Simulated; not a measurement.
## SnSeS under changes of volume

One of the cells (25.975 Å³/atom); the others are scaled copies at fixed shape and fractional positions:

```
CELL_PARAMETERS angstrom
3.76020 0.00000 0.00000
-1.88010 3.25643 0.00000
0.00000 0.00000 6.36403
ATOMIC_POSITIONS crystal
Sn 0.33333 0.66667 0.00765
Se 0.00000 0.00000 0.75771
S 0.66667 0.33333 0.23464
```

The cell comes from a database or a generator and needn't be the stable form of this composition.

```yaml
Program: an electronic-structure code
Functional: PBEsol
Potentials_or_basis: built-in PAW
Cutoff: "420 eV (not typed: the program's choice for these potentials)"
k_mesh: 8 × 8 × 4
Occupations: fermi-dirac, width 0.05 eV
Spin: no spin polarisation
```

```csv
volume (Å³/atom),energy over the lowest point (meV/atom),pressure (GPa),gap on the mesh (eV),largest force (eV/Å)
24.417,?,?,?,?
24.936,4.62,2.2,1.00,0.465
25.456,0.00,0.7,0.96,0.245
25.975,0.13,-0.7,0.93,0.051
26.495,4.49,-1.9,0.89,0.142
27.015,12.61,-3.0,0.86,0.312
27.534,24.07,-4.0,0.83,0.468
```

**Question.** What does the run at 24.417 Å³/atom give?

**Answer.** Energy over the lowest point 14.56 meV/atom; pressure 4.0 GPa; gap on the mesh 1.03 eV; largest force 0.704 eV/Å.

Worked out: A Birch-Murnaghan fit of order 3 (a polynomial in V^(-2/3)) to the other rows has its minimum at 25.70 Å³/atom with B0 = V·E''(V) = 68 GPa and B' = 4.7 at fixed shape and positions, which overstates the stiffness. It gives 14.55 meV/atom at 24.417 Å³/atom, against the run's 14.56, and -dE/dV = 4.0 GPa, against 4.0. A straight line through the other rows of the gap, of slope -1.72 eV per unit of ln V, extrapolates to 1.03 eV, against the run's 1.03.

Energies are extrapolated to zero smearing.

Caveats: spin-orbit coupling is left out, which moves the levels of the heavy elements; this functional lacks dispersion, which binds the layers, so the pressure and a relaxed spacing across them are unreliable; the PAW data sets come from PBE, with cores solved anew for the run's functional, which leaves a small shift of forces and pressure.

A mesh can miss the band edges.

Cost: 7 timed runs behind this (PBEsol single point; inputs of 3 atoms) took 3.4 to 5.2 s of wall time each (median 4.9 s), on one thread of Intel Xeon at 2.3 GHz. Launch command: `dft run input.yaml --threads 1 --pin off --max-ram 3584MiB --backend cpu --events-out ev --progress --plain --runs-dir out`. The hosts were shared, and the program was a development build.
